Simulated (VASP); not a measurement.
# Assorted systems: transport in the constant relaxation-time approximation

PBE, spin-orbit coupling, Boltzmann transport, constant relaxation time, VASP 6.6.1. Variation: spin-orbit coupling on. Cutoff, mesh and other numerical settings are chosen for each system.

| System | Space group | k mesh | Electron mobility at 300 K (cm²/(V s)) | Hole mobility at 300 K (cm²/(V s)) | Electrons less holes for that mobility (10^18 cm⁻³) | Holes less electrons for that mobility (10^18 cm⁻³) |
|---|---|---|---|---|---|---|
| SrO | Fm-3m | 7 × 7 × 7 | 50 | 13 | 10.00 | 10.00 |
| InP | F-43m | 6 × 6 × 6 | 203 | 34 | 1.00 | 1.00 |
| GaAs | F-43m | 6 × 6 × 6 | 214 | 43 | 1.00 | 1.00 |
| SnSe | Fm-3m | 6 × 6 × 6 | 360 | 154 | 10.00 | 10.00 |
| CdTe | F-43m | 5 × 5 × 5 | 194 | 34 | 10.00 | 10.00 |
| PbTe | Fm-3m | 5 × 5 × 5 | 140 | 105 | 5.00 | 5.00 |

Limits: Conductivity, mobility and heat conductivity scale with the typed relaxation time, here the same at all temperatures, so the change of scattering with temperature is missing; convergence in the dense mesh isn't shown: a finer one can change the values by tens of percent, and electrons in a sharp valley severalfold.

## Input for SnSe (Fm-3m)

INCAR:
```
ALGO = Normal ; EDIFF = 1E-8
EFERMI = MIDGAP ; ELPH_FERMI_NEDOS = 2001
ELPH_ISMEAR = -24 ; ELPH_MODE = TRANSPORT
ELPH_SCATTERING_APPROX = CRTA ; ELPH_SELFEN_CARRIER_DEN = -1e21 -1e20 -1e19 1e19 1e20 1e21
ELPH_SELFEN_TEMPS = 150 300 450 600 ; ENCUT = 320
GGA = PE ; GGA_COMPAT = F
ISMEAR = 0 ; KPAR = 4
LASPH = T ; LCHARG = F
LREAL = F ; LSORBIT = T
LWAVE = F ; MAGMOM = 6*0
NELM = 100 ; PREC = Accurate
SIGMA = 0.01 ; TRANSPORT_NEDOS = 2001
TRANSPORT_RELAXATION_TIME = 1E-14
```

KPOINTS:
```
k-points
0
Gamma
  6 6 6
```

KPOINTS_ELPH:
```
Automatic mesh
0
Gamma
  22 22 22
  0 0 0
```

POSCAR:
```
SnSe
1.0
    0.0000000000      3.0100000000      3.0100000000
    3.0100000000      0.0000000000      3.0100000000
    3.0100000000      3.0100000000      0.0000000000
Sn Se
1 1
Direct
    0.0000000000      0.0000000000      0.0000000000
    0.5000000000      0.5000000000      0.5000000000
```

Commands:
```
cat potpaw_PBE.64/Sn_d/POTCAR potpaw_PBE.64/Se/POTCAR > POTCAR
mpirun -np 4 vasp_ncl > vasp.out
```

Timing: 6 timed runs behind this (inputs of 2 atoms) needed 91 s to 3.8 min of wall time each (median 2.7 min), on 4 MPI ranks of various AMD EPYC and Intel Xeon processors. The hosts were shared with other jobs.
